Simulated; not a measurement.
## Comparing structures of FeSi

The calculation used an electronic-structure code, DFT PBE, scalar-relativistic, plane waves, PAW. All cells share a 420 eV cutoff and Γ-centred k meshes spaced at most 0.3 Å⁻¹ (0.19 for metals, 2π included).

These are static lattice energies at zero pressure. The comparison covers the computed candidates alone. For metals, differences of a few meV/atom aren't resolved.  Against the elements the lowest lies at -0.51 eV/atom.

3 of the 4 relaxed structures, chosen for unlike contacts. Contacts of a pair count up to 1.25 times its shortest distance.

| cell | type or group | contacts | shortest Fe–Si (Å) | V (Å³/atom) | gap on mesh (eV) | ΔE (meV/atom) |
| --- | --- | --- | --- | --- | --- | --- |
| A | caesium chloride | Fe: 6 Fe + 8 Si; Si: 8 Fe + 6 Si | 2.39 | 10.50 | 0.00 | 27 |
| B | CuPt (L1_1) | Fe: 6 Fe + 6 Si; Si: 6 Fe + 6 Si | 2.39 | 11.12 | 0.00 | 270 |
| C | FeSi (B20) | Fe: 6 Fe + 7 Si; Si: 7 Fe + 6 Si | 2.27 | 11.00 | 0.17 | 0 |

Question: With H = E + PV at fixed volumes, which structure takes over first under pressure?

Answer: Enthalpies over C in meV/atom, with 1 GPa Å³ = 6.24 meV:

```csv
P (GPa),A,B
0,27,270
4,14,273
14,-17,281
```

A (caesium chloride) is the only denser one, so it alone can cross, at 27 / (6.24 × 0.50) = 8.6 GPa. This holds only while the pressure stays small beside the bulk moduli; compression, and phases that weren't computed, would shift it.

Cost: 9 of the runs behind this took 1.4 s to 11 min of wall time each (median 24 s), on 1 to 2 threads of various Arm Neoverse and Intel Xeon processors (where recorded). Launch command of the longest: `dft run input.yaml --threads 1 --pin off --max-ram 2560MiB --backend cpu --events-out ev --progress --plain --runs-dir out`. Some hosts were shared, and the program was a development build.
